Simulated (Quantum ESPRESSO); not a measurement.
LaC2:

```
La C
1.0
    -1.96700    1.96700    3.28600
     1.96700   -1.96700    3.28600
     1.96700    1.96700   -3.28600
La C
1 2
Direct
  0.00000 0.00000 0.00000
  0.59700 0.59700 0.00000
  0.40300 0.40300 0.00000
```

Base run:

```yaml
Program: Quantum ESPRESSO 7.5
Functional: PBEsol
Potentials_or_basis: GBRV 1.5 PBEsol
Cutoff: 612 eV
Density_cutoff: 4898 eV
k_mesh: 10 × 10 × 10
Occupations: fermi-dirac, width 0.05 eV
Spin: no spin polarisation
```

Its results: band gap on the k mesh none (metal or under the smearing width); pressure -0.8 GPa; largest force 1.524 eV/Å.

Q: The run is repeated on the same cell with these changes: functional from PBEsol to LDA; potentials or basis from GBRV 1.5 PBEsol to GBRV 1.5 LDA. What comes out?

A: Band gap on the k mesh none (metal or under the smearing width); pressure -3.7 GPa; largest force 0.903 eV/Å.

Caveats: forces of over 1 eV/Å show positions far from the minimum, so gaps and moduli don't describe the material at rest (some runs); some levels on the path didn't converge (some runs); spin-orbit coupling is left out, which moves the levels of the heavy elements (some runs).

Wall-clock times with 3 atoms in the input: PBEsol single point, 39 s; LDA band structure, 58 s. They ran on 2 MPI ranks of Arm Neoverse V2. This isn't a like-for-like benchmark. The hosts were shared with other jobs, which can slow a run.
